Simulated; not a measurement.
# AgI: biaxial against axial strain, part 2 of 2

The task, for AgI: strain the cell in the xy plane and along z independently.

DFT PBEsol, scalar-relativistic, plane waves, PAW.

**14. At p = -0.050, q = 0.025**

File input.yaml:

```yaml
crystal:
  lattice:
    - [4.2478183435, 0.0, 0.0]
    - [0.0, 4.2478183435, 0.0]
    - [0.0, 0.0, 6.8115361275]
  atoms:
    - { symbol: Ag, position: [0.0, 0.0, 0.0] }
    - { symbol: Ag, position: [0.5, 0.5, 0.0] }
    - { symbol: I, position: [0.0, 0.5, 0.72081676] }
    - { symbol: I, position: [0.5, 0.0, 0.27918324] }
basis:
  ecutwfc: 420
kpoints:
  mp_grid: { grid: [6, 6, 4] }
hamiltonian:
  xc: pbesol
scf:
  occupations: { method: gaussian, width: 0.05 }
output:
  forces: true
  stress: true
  eigenvalues: true
```

Started as:

```bash
$ dft run input.yaml --threads 1 --pin off --max-ram 1228MiB --backend cpu --events-out ev --progress --plain --runs-dir out
```

What it wrote (excerpt; [...] marks lines left out):

```text
[...]
SCF converged after 7 iterations
Free energy (F): -29909.838551 eV
[...]
E sigma→0 (E₀):  -29909.838551 eV
Fermi energy:    8.705273 eV
[...]
--- Forces (eV/Å), atoms counted from 1 ---
  atom   1  Ag    -0.00000000     0.00000000     0.00000000
  atom   2  Ag     0.00000000     0.00000000     0.00000000
  atom   3  I      0.00000000     0.00000000    -0.07736980
  atom   4  I     -0.00000000     0.00000000     0.07736980
[...]
--- Stress (GPa, compression-positive) ---
        0.750227       0.000000      -0.000000
        0.000000       0.750227       0.000000
       -0.000000       0.000000       0.214166
  P = ⅓ Tr σ = 0.5715 GPa (5.715 kbar)
--- Band table (eV; the first three rows and the last of 30) ---
[...]
```

It took 5.3 s on 1 thread of an x86-64 CPU, shared host; peak memory 0.48 GiB.

**15. Point p = -0.025, q = -0.050**

input.yaml, as its differences from that of step 14:

```diff
@@ -2,5 +2,5 @@
   lattice:
-    - [4.2478183435, 0.0, 0.0]
-    - [0.0, 4.2478183435, 0.0]
-    - [0.0, 0.0, 6.8115361275]
+    - [4.3596030368, 0.0, 0.0]
+    - [0.0, 4.3596030368, 0.0]
+    - [0.0, 0.0, 6.313131045]
   atoms:
```

Started as:

```bash
$ dft run input.yaml --threads 1 --pin off --max-ram 1228MiB --backend cpu --events-out ev --progress --plain --runs-dir out
```

What it wrote (excerpt; [...] marks lines left out):

```text
Warning: RAYON_NUM_THREADS=1 ignored (pool sized by the plan → 1); use --threads N
[...]
Pseudopotentials: kind: paw
Pseudopotential: Ag, paw, valence charge 19, recommended cutoff 420 eV (normal), Ag.paw
Pseudopotential: I, paw, valence charge 17, recommended cutoff 420 eV (normal), I.paw
Functional definition: PBEsol
[...]
Crystal: 4 atoms, lattice volume = 119.988 Å³
Basis set: ecut = 420 eV, 2373 PW (Γ), exchange–correlation on 60×60×90 points (8 copies of the dense FFT grid, shifted against one another)
Bands: 44, of which v1, the nominal top of the filled ones, is band 36 counted from 1 (35 counted from 0)
Symmetry: 16 space group operations
Space group: P4/nmm (ITA 129), of the structure as read, at distance tolerance 4.9e-5 Å
k-points: 30 of 144
[...]
SCF iter   1: F=—  HF=-29909.810101 eV  |F-HF|=—  |Δ(HF+E_count)|=         —  Δρ=4.50e-3  dr2=2.28e-2  ethr=1.77e-3  ⟨swp⟩=8.8  Hψ=5884  notcnv=0  defer=7
[...]
SCF iter   7: F=-29909.804296 eV  HF=-29909.804296 eV  |F-HF|=2.29e-8  |Δ(HF+E_count)|=   7.19e-7  Δρ=3.84e-6  dr2=1.96e-8  ethr=1.39e-10  ⟨swp⟩=10.3  Hψ=5839  notcnv=0
[...]
SCF converged after 7 iterations
Free energy (F): -29909.804296 eV
[...]
E sigma→0 (E₀):  -29909.804296 eV
Fermi energy:    9.164005 eV
[...]
--- Forces (eV/Å), atoms counted from 1 ---
  atom   1  Ag    -0.00000000     0.00000000     0.00000000
  atom   2  Ag     0.00000000     0.00000000    -0.00000000
  atom   3  I      0.00000000     0.00000000    -0.53807294
  atom   4  I     -0.00000000     0.00000000     0.53807294
[...]
--- Stress (GPa, compression-positive) ---
        1.748343       0.000000      -0.000000
        0.000000       1.748343       0.000000
       -0.000000       0.000000       2.547144
  P = ⅓ Tr σ = 2.0146 GPa (20.146 kbar)
--- Band table (eV; the first three rows and the last of 30) ---
[...]
```

Wall time 4.5 s (1 thread of an x86-64 CPU, shared host); peak memory 0.48 GiB.

**16. p = -0.025, q = 0.000**

input.yaml, as its differences from that of step 15:

```diff
@@ -4,3 +4,3 @@
     - [0.0, 4.3596030368, 0.0]
-    - [0.0, 0.0, 6.313131045]
+    - [0.0, 0.0, 6.6454011]
   atoms:
```

Started as:

```bash
$ dft run input.yaml --threads 1 --pin off --max-ram 1228MiB --backend cpu --events-out ev --progress --plain --runs-dir out
```

What it wrote (excerpt; [...] marks lines left out):

```text
Warning: RAYON_NUM_THREADS=1 ignored (pool sized by the plan → 1); use --threads N
[...]
Pseudopotentials: kind: paw
Pseudopotential: Ag, paw, valence charge 19, recommended cutoff 420 eV (normal), Ag.paw
Pseudopotential: I, paw, valence charge 17, recommended cutoff 420 eV (normal), I.paw
Functional definition: PBEsol
[...]
Crystal: 4 atoms, lattice volume = 126.303 Å³
Basis set: ecut = 420 eV, 2495 PW (Γ), exchange–correlation on 60×60×90 points (8 copies of the dense FFT grid, shifted against one another)
Bands: 44, of which v1, the nominal top of the filled ones, is band 36 counted from 1 (35 counted from 0)
Symmetry: 16 space group operations
Space group: P4/nmm (ITA 129), of the structure as read, at distance tolerance 5.0e-5 Å
k-points: 30 of 144
[...]
SCF iter   1: F=—  HF=-29909.852412 eV  |F-HF|=—  |Δ(HF+E_count)|=         —  Δρ=4.47e-3  dr2=2.42e-2  ethr=1.77e-3  ⟨swp⟩=8.5  Hψ=5790  notcnv=0  defer=14
[...]
SCF iter   7: F=-29909.846256 eV  HF=-29909.846256 eV  |F-HF|=4.13e-8  |Δ(HF+E_count)|=   1.01e-6  Δρ=3.92e-6  dr2=2.30e-8  ethr=1.39e-10  ⟨swp⟩=10.6  Hψ=5937  notcnv=0
[...]
SCF converged after 7 iterations
Free energy (F): -29909.846256 eV
[...]
E sigma→0 (E₀):  -29909.846256 eV
Fermi energy:    8.310819 eV
[...]
--- Forces (eV/Å), atoms counted from 1 ---
  atom   1  Ag     0.00000000     0.00000000    -0.00000000
  atom   2  Ag     0.00000000     0.00000000    -0.00000000
  atom   3  I      0.00000000     0.00000000     0.03083488
  atom   4  I      0.00000000     0.00000000    -0.03083488
[...]
--- Stress (GPa, compression-positive) ---
       -0.386077       0.000000       0.000000
        0.000000      -0.386077       0.000000
        0.000000       0.000000      -0.332019
  P = ⅓ Tr σ = -0.3681 GPa (-3.681 kbar)
--- Band table (eV; the first three rows and the last of 30) ---
[...]
```

Wall time 4.6 s (1 thread of an x86-64 CPU, shared host); peak memory 0.49 GiB.

**17. At p = -0.025, q = 0.050**

input.yaml, as its differences from that of step 16:

```diff
@@ -4,3 +4,3 @@
     - [0.0, 4.3596030368, 0.0]
-    - [0.0, 0.0, 6.6454011]
+    - [0.0, 0.0, 6.977671155]
   atoms:
```

Started as:

```bash
$ dft run input.yaml --threads 1 --pin off --max-ram 1228MiB --backend cpu --events-out ev --progress --plain --runs-dir out
```

What it wrote (excerpt; [...] marks lines left out):

```text
[...]
SCF converged after 7 iterations
Free energy (F): -29909.784660 eV
[...]
E sigma→0 (E₀):  -29909.784660 eV
Fermi energy:    7.533546 eV
[...]
--- Forces (eV/Å), atoms counted from 1 ---
  atom   1  Ag    -0.00000000     0.00000000     0.00000000
  atom   2  Ag     0.00000000     0.00000000    -0.00000000
  atom   3  I      0.00000000     0.00000000     0.51005637
  atom   4  I     -0.00000000     0.00000000    -0.51005637
[...]
--- Stress (GPa, compression-positive) ---
       -1.858688       0.000000      -0.000000
        0.000000      -1.858688       0.000000
       -0.000000       0.000000      -2.716522
  P = ⅓ Tr σ = -2.1446 GPa (-21.446 kbar)
--- Band table (eV; the first three rows and the last of 30) ---
[...]
```

Wall time 4.6 s (1 thread of an x86-64 CPU, shared host); peak memory 0.49 GiB.

**18. p = 0.000, q = -0.025**

input.yaml, as its differences from that of step 17:

```diff
@@ -2,5 +2,5 @@
   lattice:
-    - [4.3596030368, 0.0, 0.0]
-    - [0.0, 4.3596030368, 0.0]
-    - [0.0, 0.0, 6.977671155]
+    - [4.47138773, 0.0, 0.0]
+    - [0.0, 4.47138773, 0.0]
+    - [0.0, 0.0, 6.4792660725]
   atoms:
```

Started as:

```bash
$ dft run input.yaml --threads 1 --pin off --max-ram 1228MiB --backend cpu --events-out ev --progress --plain --runs-dir out
```

What it wrote (excerpt; [...] marks lines left out):

```text
[...]
SCF converged after 7 iterations
Free energy (F): -29909.823392 eV
[...]
E sigma→0 (E₀):  -29909.823392 eV
Fermi energy:    7.950172 eV
[...]
--- Forces (eV/Å), atoms counted from 1 ---
  atom   1  Ag    -0.00000000     0.00000000     0.00000000
  atom   2  Ag     0.00000000     0.00000000    -0.00000000
  atom   3  I      0.00000000     0.00000000     0.13179552
  atom   4  I     -0.00000000     0.00000000    -0.13179552
[...]
--- Stress (GPa, compression-positive) ---
       -1.289450       0.000000      -0.000000
        0.000000      -1.289450       0.000000
       -0.000000       0.000000      -0.803463
  P = ⅓ Tr σ = -1.1275 GPa (-11.275 kbar)
--- Band table (eV; the first three rows and the last of 30) ---
[...]
```

Wall time 4.6 s (1 thread of an x86-64 CPU, shared host); peak memory 0.49 GiB.

**19. Point p = 0.000, q = 0.025**

input.yaml, as its differences from that of step 18:

```diff
@@ -4,3 +4,3 @@
     - [0.0, 4.47138773, 0.0]
-    - [0.0, 0.0, 6.4792660725]
+    - [0.0, 0.0, 6.8115361275]
   atoms:
```

Started as:

```bash
$ dft run input.yaml --threads 1 --pin off --max-ram 1228MiB --backend cpu --events-out ev --progress --plain --runs-dir out
```

What it wrote (excerpt; [...] marks lines left out):

```text
[...]
SCF converged after 7 iterations
Free energy (F): -29909.745900 eV
[...]
E sigma→0 (E₀):  -29909.745900 eV
Fermi energy:    7.184357 eV
[...]
--- Forces (eV/Å), atoms counted from 1 ---
  atom   1  Ag    -0.00000000     0.00000000     0.00000000
  atom   2  Ag     0.00000000     0.00000000    -0.00000000
  atom   3  I      0.00000000     0.00000000     0.57135081
  atom   4  I     -0.00000000     0.00000000    -0.57135081
[...]
--- Stress (GPa, compression-positive) ---
       -2.598482       0.000000      -0.000000
        0.000000      -2.598482       0.000000
       -0.000000       0.000000      -2.870471
  P = ⅓ Tr σ = -2.6891 GPa (-26.891 kbar)
--- Band table (eV; the first three rows and the last of 30) ---
[...]
```

Run time: 4.4 s. Hardware: 1 thread of an x86-64 CPU, shared host; peak memory 0.5 GiB.

**20. Point p = 0.025, q = -0.050**

input.yaml, as its differences from that of step 19:

```diff
@@ -2,5 +2,5 @@
   lattice:
-    - [4.47138773, 0.0, 0.0]
-    - [0.0, 4.47138773, 0.0]
-    - [0.0, 0.0, 6.8115361275]
+    - [4.5831724232, 0.0, 0.0]
+    - [0.0, 4.5831724232, 0.0]
+    - [0.0, 0.0, 6.313131045]
   atoms:
```

Started as:

```bash
$ dft run input.yaml --threads 1 --pin off --max-ram 1228MiB --backend cpu --events-out ev --progress --plain --runs-dir out
```

What it wrote (excerpt; [...] marks lines left out):

```text
[...]
SCF converged after 7 iterations
Free energy (F): -29909.777368 eV
[...]
E sigma→0 (E₀):  -29909.777368 eV
Fermi energy:    7.618475 eV
[...]
--- Forces (eV/Å), atoms counted from 1 ---
  atom   1  Ag     0.00000000     0.00000000     0.00000000
  atom   2  Ag     0.00000000     0.00000000     0.00000000
  atom   3  I      0.00000000     0.00000000     0.22503215
  atom   4  I      0.00000000     0.00000000    -0.22503215
[...]
--- Stress (GPa, compression-positive) ---
       -2.030307       0.000000       0.000000
        0.000000      -2.030307       0.000000
        0.000000       0.000000      -1.205208
  P = ⅓ Tr σ = -1.7553 GPa (-17.553 kbar)
--- Band table (eV; the first three rows and the last of 30) ---
[...]
```

It took 4.6 s on 1 thread of an x86-64 CPU, shared host; peak memory 0.49 GiB.

**21. p = 0.025, q = 0.000**

input.yaml, as its differences from that of step 20:

```diff
@@ -4,3 +4,3 @@
     - [0.0, 4.5831724232, 0.0]
-    - [0.0, 0.0, 6.313131045]
+    - [0.0, 0.0, 6.6454011]
   atoms:
```

Started as:

```bash
$ dft run input.yaml --threads 1 --pin off --max-ram 1228MiB --backend cpu --events-out ev --progress --plain --runs-dir out
```

What it wrote (excerpt; [...] marks lines left out):

```text
[...]
SCF converged after 7 iterations
Free energy (F): -29909.684872 eV
[...]
E sigma→0 (E₀):  -29909.684872 eV
Fermi energy:    6.863915 eV
[...]
--- Forces (eV/Å), atoms counted from 1 ---
  atom   1  Ag     0.00000000     0.00000000     0.00000000
  atom   2  Ag     0.00000000     0.00000000    -0.00000000
  atom   3  I      0.00000000     0.00000000     0.62642252
  atom   4  I      0.00000000     0.00000000    -0.62642252
[...]
--- Stress (GPa, compression-positive) ---
       -3.184765       0.000000       0.000000
        0.000000      -3.184765       0.000000
        0.000000       0.000000      -2.988433
  P = ⅓ Tr σ = -3.1193 GPa (-31.193 kbar)
--- Band table (eV; the first three rows and the last of 30) ---
[...]
```

It took 4.7 s on 1 thread of an x86-64 CPU, shared host; peak memory 0.5 GiB.

**22. The scan collected**

Energy above the undisturbed cell in meV/atom; points alike by symmetry are filled in, and a dash was not computed:

| p \ q | -0.050 | -0.025 | 0.000 | 0.025 | 0.050 |
| --- | --- | --- | --- | --- | --- |
| -0.050 | 27.3 | 6.3 | -6.1 | -10.8 | -8.4 |
| -0.025 | -2.2 | – | -12.7 | – | 2.7 |
| 0.000 | -8.1 | -7.0 | 0.0 | 12.4 | 29.6 |
| 0.025 | 4.5 | – | 27.6 | – | – |
| 0.050 | 31.6 | – | 66.7 | – | 116.3 |

Pressure in GPa:

```
 p \ q  -0.050  -0.025  0.000  0.025  0.050
-0.050     4.9     3.3    1.8    0.6   -0.5
-0.025     2.0       –   -0.4      –   -2.1
 0.000    -0.2    -1.1   -2.0   -2.7   -3.3
 0.025    -1.8       –   -3.1      –      –
 0.050    -2.9       –   -3.9      –   -4.6
```

Gap on the mesh in eV:

```
 p \ q  -0.050  -0.025  0.000  0.025  0.050
-0.050    1.29    1.30   1.30   1.29   1.28
-0.025    1.32       –   1.33      –   1.32
 0.000    1.36    1.36   1.36   1.36   1.35
 0.025    1.39       –   1.39      –      –
 0.050    1.42       –   1.43      –   1.42
```

**23. Summary of results**

The summary covers parts 1 to 2.

| quantity | value |
| --- | --- |
| highest point | 116.3 meV/atom at (p, q) = (0.050, 0.050) |
| lowest point away from the origin | -12.7 meV/atom at (-0.025, 0.000) |

In words: Of the points run, the lowest is (-0.025, 0.000), 12.7 meV/atom below the undisturbed cell, which was taken as given and not relaxed at this level. At |p| = |q| = 0.050, points where p and q have the same sign cost 71.8 meV/atom on average, those of opposite sign 11.6: stretching in the plane is cheaper with a contraction along z. The gap on the mesh runs from 1.28 to 1.43 eV over the map. Spin-orbit coupling is left out, which matters for the bands of I. Layers here are held mostly by dispersion, which this level lacks, so their spacing and the stiffness across them are unreliable there.
